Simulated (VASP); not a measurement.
Runs of VASP 6.6.1 on CaNi2. The structure is cubic, space group Fd-3m (No. 227). The conventional cell has a = 7.125 Å, b = 7.125 Å, c = 7.125 Å, α = 90.00°, β = 90.00°, γ = 90.00°. Ni (site symmetry -3m) has 6 Ni at 2.52 Å as nearest neighbours. Around Ca (site symmetry -43m) lie 12 Ni at 2.95 Å and 4 Ca at 3.09 Å. The cell is a database's computed one.

```tsv
level	gap on the mesh (eV)	pressure (GPa)	moment (μB)	relaxed volume (Å³/atom)
RPBE+D3(BJ)	none	0.0	0.00	12.52
revPBE+D3(BJ)	none	0.0	0.00	14.62
revPBE+D4	none	0.1	0.00	15.21
RPBE+D4	none	0.0	0.00	(a)
RPBE+D3	none	-0.1	0.00	15.21
revPBE+D3	none	-0.1	0.00	14.57
```

Alike in all rows: task relaxation of cell and atoms; potentials or basis VASP PAW PBE potentials, release 64 (Ni, Ca_sv); spin collinear, ferromagnetic start; cell relaxed; k mesh 7 × 7 × 7; cutoff (eV) 600; smearing fermi-dirac 0.05 eV.

**Question.** Estimate the missing entries.

**Answer.** (a) 15.29.

Caveats: the PAW data sets were made with another functional, which shifts forces and pressure a little; pairwise dispersion overbinds metals, which lowers pressure and volume; the volume moved by over 15 % at a fixed basis, so the end points are rough (some runs).

A gap of «none» marks a metal or a gap under the smearing width.

Timing: 6 timed runs behind this (inputs of 6 atoms) took 4.6 to 11 min of wall time each (median 8.2 min), on one MPI rank of AMD EPYC 9R45 (Zen 5). Of these: RPBE+D3 cell relaxation, 4.6 min; revPBE+D3(BJ) cell relaxation, 6.7 min; RPBE+D4 cell relaxation, 9.8 min; revPBE+D3 cell relaxation, 11 min. Each time covers all that its run computed. The hosts were shared with other jobs, which can slow a run.
